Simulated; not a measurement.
# TeRh: response to strain, part 2 of 2

Aim: deform TeRh (zz strain of -2 %) and compute stress, forces and field gradients with LAPW, PAW and all-electron datasets made for the crystal.

DFT PBEsol; a database cell (COD). «Crystal datasets» are all-electron PAW datasets made for this crystal.

## 5. Datasets made for this crystal

input.yaml

```yaml
crystal:
  lattice:
    - [3.9899994106, 0.0, 0.0]
    - [-1.9949997053, 3.4554408507, 0.0]
    - [0.0, 0.0, 5.5468]
  atoms:
    - { symbol: Te, position: [0.3333333333, 0.6666666667, 0.25] }
    - { symbol: Te, position: [0.6666666667, 0.3333333333, 0.75] }
    - { symbol: Rh, position: [0.0, 0.0, 0.0] }
    - { symbol: Rh, position: [0.0, 0.0, 0.5] }
kpoints:
  mp_grid: { grid: [10, 10, 6] }
scf:
  occupations: { method: fermi_dirac, width: 0.05 }
hamiltonian:
  xc: pbesol
  pseudopotentials: { kind: all_electron, datasets: crystal }
output:
  forces: true
  stress: true
  eigenvalues: true
  efg: { contact_densities: true }
```

The run is started by

```sh
$ dft run input.yaml --threads 1 --pin off --max-ram 4096MiB --backend cpu --events-out ev --progress --plain --runs-dir out
```

Output:

```text
hamiltonian.pseudopotentials.datasets: crystal makes datasets for this crystal and solves the spheres of its atoms anew in each pass: cutoff 280.0 eV, the density's 1120.0 eV; for an error of 0.50 meV an atom under PBE, 2.0 meV for the cell; an energy difference from a run of another recipe may be off by several times the error for the cell, under r2SCAN by more, where some 0.1 meV an atom stays at smaller errors; Rh in spheres of 1.376 Å, 9 of its electrons in bands, 8 on its site; Te in spheres of 1.312 Å, 6 of its electrons in bands, 10 on its site; only band paths and densities of states list, in semicore columns, the levels of the semicore shells that are solved separately: 4s of Rh, 4p of Rh, 4d of Te
band count auto-derived: 21 (N_el = 30.0; filled up to band 15; 19 by the electrons, moments and atoms)
Rh, Te: output.efg is read without spin–orbit coupling, which moves field gradients at and beside such atoms by some per cent and up to a factor of two; PAW files take it under magnetization.noncollinear and magnetization.spin_orbit
Engine: dft
Pseudopotentials: kind: all_electron
Pseudopotential: Te, paw, valence charge 16, recommended cutoff 280 eV (normal), Koelling and Harmon's equation, gaussian nucleus
Pseudopotential: Rh, paw, valence charge 17, recommended cutoff 280 eV (normal), Koelling and Harmon's equation, gaussian nucleus
Functional definition: PBEsol
  exchange = pbesol_x
  correlation = pbesol_c
Crystal: 4 atoms, lattice volume = 76.475 Å³
Basis set: ecut = 280 eV, 819 PW (Γ), exchange–correlation on 48×48×64 points (8 copies of the dense FFT grid, shifted against one another)
Bands: 21, of which v1, the nominal top of the filled ones, is band 15 counted from 1 (14 counted from 0)
Symmetry: 24 space group operations
Space group: P63/mmc (ITA 194), of the structure as read, at distance tolerance 4.2e-5 Å
k-points: 56 of 600
Non-local potential: Te, projectors of the file, l = 0: 1, l = 1: 1
Non-local potential: Rh, projectors of the file, l = 0: 1, l = 1: 1, l = 2: 2
PAW form: soft (Blöchl's): semilocal exchange-correlation on the pseudo side does not see the compensation charge
PAW one-centre angular grid: Te, 110 points (default); XC on its mesh's 1841 points in the sphere
PAW one-centre angular grid: Rh, 590 points (default); XC on its mesh's 1879 points in the sphere
Initial density: superposition of atomic densities (neutral atoms: chi_scale 0, normalization atom)
Initial wavefunctions: pseudopotential atomic-orbital guess
Functional: x = pbesol(κ = 0.804, μ = 0.12345679012345678), c = pbesol(β = 0.046)
iter 1 solved again at ethr=6.61e-3 eV; its pass at ethr=1.00e-1 eV (dr2=1.98e0 eV) is discarded
SCF iter   1: F=—  HF=-629859.849179 eV  |F-HF|=—  |Δ(HF+E_count)|=         —  Δρ=4.55e-2  dr2=1.20e0  ethr=6.61e-3  ⟨swp⟩=4.0  Hψ=7643  notcnv=0
preconditioner: auto → Kerker (q_TF=auto, 2.334 Å⁻¹)  [metal: Δε(μ)=0.025 eV  Ē_g=7.953 eV  σ=0.050 eV  W_gap=0.13  n_scr=22 (ndim 8)  ℏωp=23.3 eV  f_vac=0.000  D(μ)=1.87/eV (n_scr^D=8)]
SCF iter   2: F=—  HF=-629859.673412 eV  |F-HF|=—  |Δ(HF+E_count)|=   1.76e-1  Δρ=2.29e-2  dr2=3.60e-1  ethr=4.01e-3  ⟨swp⟩=2.8  Hψ=2416  notcnv=0  defer=1
iter 3 solved again at ethr=1.11e-4 eV; its pass at ethr=1.20e-3 eV (dr2=3.34e-2 eV) is discarded
SCF iter   3: F=—  HF=-629859.544890 eV  |F-HF|=—  |Δ(HF+E_count)|=   1.29e-1  Δρ=6.98e-3  dr2=3.32e-2  ethr=1.11e-4  ⟨swp⟩=2.5  Hψ=5256  notcnv=0  defer=11
SCF iter   4: F=—  HF=-629859.532295 eV  |F-HF|=—  |Δ(HF+E_count)|=   1.26e-2  Δρ=2.92e-3  dr2=1.37e-2  ethr=1.11e-4  ⟨swp⟩=3.1  Hψ=2711  notcnv=0  defer=3
SCF iter   5: F=—  HF=-629859.530832 eV  |F-HF|=—  |Δ(HF+E_count)|=   1.46e-3  Δρ=1.21e-3  dr2=2.21e-3  ethr=4.57e-5  ⟨swp⟩=2.1  Hψ=2073  notcnv=0  defer=4
SCF iter   6: F=—  HF=-629859.530382 eV  |F-HF|=—  |Δ(HF+E_count)|=   4.50e-4  Δρ=9.36e-4  dr2=6.09e-4  ethr=7.37e-6  ⟨swp⟩=2.6  Hψ=2675  notcnv=0  defer=3
SCF iter   7: F=—  HF=-629859.530286 eV  |F-HF|=—  |Δ(HF+E_count)|=   9.54e-5  Δρ=4.12e-4  dr2=1.23e-4  ethr=2.03e-6  ⟨swp⟩=2.1  Hψ=2062  notcnv=0  defer=3
SCF iter   8: F=—  HF=-629859.530259 eV  |F-HF|=—  |Δ(HF+E_count)|=   2.74e-5  Δρ=6.48e-5  dr2=5.97e-6  ethr=4.11e-7  ⟨swp⟩=3.1  Hψ=2446  notcnv=0  defer=2
SCF iter   9: F=—  HF=-629859.530257 eV  |F-HF|=—  |Δ(HF+E_count)|=   1.51e-6  Δρ=1.62e-5  dr2=3.82e-7  ethr=1.99e-8  ⟨swp⟩=3.0  Hψ=2170  notcnv=0  defer=2
SCF iter  10: F=-629859.530257 eV  HF=-629859.530257 eV  |F-HF|=7.57e-9  |Δ(HF+E_count)|=   6.15e-8  Δρ=3.72e-6  dr2=1.59e-8  ethr=1.27e-9  ⟨swp⟩=3.0  Hψ=2372  notcnv=0  defer=2
SCF 1 converged in 10 iterations: F = -629859.530255 eV  dr2 = 1.59e-8
  Residual-converged pass: ⟨swp⟩=3.8  Hψ=2923  notcnv=0  max |occ|·‖R‖ = 6.7e-6 eV (tolerance 6.7e-6 eV)  dr2=1.61e-8  dr2_onsite=9.31e-9  max |Δocc| = 2.2e-9
SCF converged after 10 iterations
Free energy (F): -629859.530255 eV
Harris-Foulkes:  -629859.530255 eV  (|F-HF|=7.57e-9)
Internal energy: -629859.513256 eV  (E = F + TS)
E sigma→0 (E₀):  -629859.521755 eV
Entropy (-TS):   -0.016999 eV (-4.250 meV/atom)
Past the cutoff: the bands carry plane waves up to 1.75 times it, of which those up to 1.5 times it add -0.000152 eV an atom, each by itself; the spheres take 0.000136 eV an atom off the energy for waves past 1.75 times it
By the cutoff:   a pressure is off by up to 0.006 GPa (1.2 times the spheres' own share and the shells' term, over an atom's volume, and 0.004 GPa: a bound that held against runs at twice the plane waves)
Past the cutoffs: a stress includes 0.0013 GPa for waves and charges beyond them, in addition to the slope of what the spheres take
In the spheres:  the bands' charges fall short by 3.1e-7 e at most (sound up to 1e-3), those of shells solved beside the bands by 4.6e-7 e (sound up to 5e-4)
Fermi energy:    19.578848 eV
--- Per-component energies (eV) ---
  The terms above E_closure are by the made datasets' own strengths, without shells solved beside the bands.
--- Forces (eV/Å), atoms counted from 1 ---
  atom   1  Te    -0.00000000    -0.00000000     0.00000000
  atom   2  Te     0.00000000     0.00000000     0.00000000
  atom   3  Rh     0.00000000     0.00000000    -0.00000000
  atom   4  Rh     0.00000000     0.00000000     0.00000000
  max |Σ_I F_I| component: 9.25e-18 eV/Å
--- Stress (GPa, compression-positive) ---
        2.737903       0.000000       0.000000
       -0.000000       2.737903       0.000000
        0.000000       0.000000       3.344599
  P = ⅓ Tr σ = 2.9401 GPa (29.401 kbar)
  It holds what live shells' own plane waves past their cutoff add
--- PAW observables at the nuclei: V_zz in 10²¹ V/m², potentials from the cell's mean, atoms counted from 1 ---
  atom   1  Te V_zz =    +3.860366   η = 0.0000   by run symmetry: allowed
            electrostatic potential = -8653.285456 V   contact ρ = 1466471.586801 e/Å³
  atom   2  Te V_zz =    +3.860366   η = 0.0000   by run symmetry: allowed
            electrostatic potential = -8653.285456 V   contact ρ = 1466471.586801 e/Å³
  atom   3  Rh V_zz =    +0.027170   η = 0.0000   by run symmetry: allowed
            electrostatic potential = -7023.248515 V   contact ρ = 788674.628736 e/Å³
  atom   4  Rh V_zz =    +0.027170   η = 0.0000   by run symmetry: allowed
            electrostatic potential = -7023.248515 V   contact ρ = 788674.628736 e/Å³
--- Band table (eV; the first three rows and the last of 56) ---
  k-point 0: bands = ["5.3029", "8.1109", "12.3604", "13.8634", "13.8634", "15.1589", "16.1983", "16.1983", "16.8468", "16.8468", "18.3028", "18.3028", "18.5379", "18.5379", "20.1158", "20.6774", "21.9239", "22.7140", "22.7140"]
  k-point 1: bands = ["5.4245", "7.7686", "12.8499", "13.9808", "13.9808", "15.2903", "16.2931", "16.2931", "16.4011", "16.4011", "17.8958", "17.8958", "19.3110", "19.3110", "19.4996", "20.0203", "22.4774", "22.5671", "22.5671"]
  k-point 2: bands = ["5.7813", "7.0594", "13.9575", "14.3272", "14.3272", "15.5088", "15.6110", "15.6110", "16.5652", "16.5652", "17.4480", "17.4480", "18.4468", "18.9682", "20.3618", "20.3618", "22.1118", "22.1118", "23.4166"]
  k-point 55: bands = ["7.3690", "7.3690", "13.1741", "13.1741", "14.2073", "14.2073", "15.2009", "15.2009", "17.0151", "17.0151", "17.2650", "17.2650", "18.0455", "18.0455", "18.5963", "18.5963", "22.5709", "22.5709", "25.1510"]
```

Run time: 22 s. Hardware: 1 thread of Arm Neoverse V1, shared host; peak memory 0.69 GiB.

Read from it: pressure 2.94 GPa; no gap; Vzz Te1 3.86 (η = 0.00), Rh3 0.03 (η = 0.00) (10²¹ V/m²).

## 6. Stress and forces compared

Stress (GPa, compression positive):

```csv
method,xx,yy,zz,yz,xz,xy
LAPW,2.74,2.74,3.34,0.00,0.00,0.00
PAW,2.72,2.72,3.34,0.00,0.00,0.00
crystal datasets,2.74,2.74,3.34,0.00,0.00,0.00
```

```
          method  pressure (GPa)  Vzz Te1 (10²¹ V/m²)  Vzz Rh3 (10²¹ V/m²)  SCF cycles, by the record's count
            LAPW            2.94                    –                    –                                  7
             PAW            2.93                 3.69                 0.05                                  6
crystal datasets            2.94                 3.86                 0.03                                 10
```

## 7. Summary of results

What follows sums up all 2 parts.

| quantity | value |
| --- | --- |
| pressure | LAPW 2.94, PAW 2.93, crystal datasets 2.94 GPa |
| largest shear or deviatoric stress (LAPW) | 0.40 GPa |

The largest part of the stress beyond the pressure is 0.40 GPa in size, in the zz component; the atoms are carried along and not relaxed. No run of the undeformed cell stands beside it, so pressure and stress hold what the given cell had before the change, as far as its symmetry allows. PAW: stress within 0.02 GPa of LAPW. Crystal datasets: stress within 0.01 GPa of LAPW. Spin-orbit coupling is left out, though the cell holds Te; in elements this heavy it can shift bands and gaps by tenths of an eV.
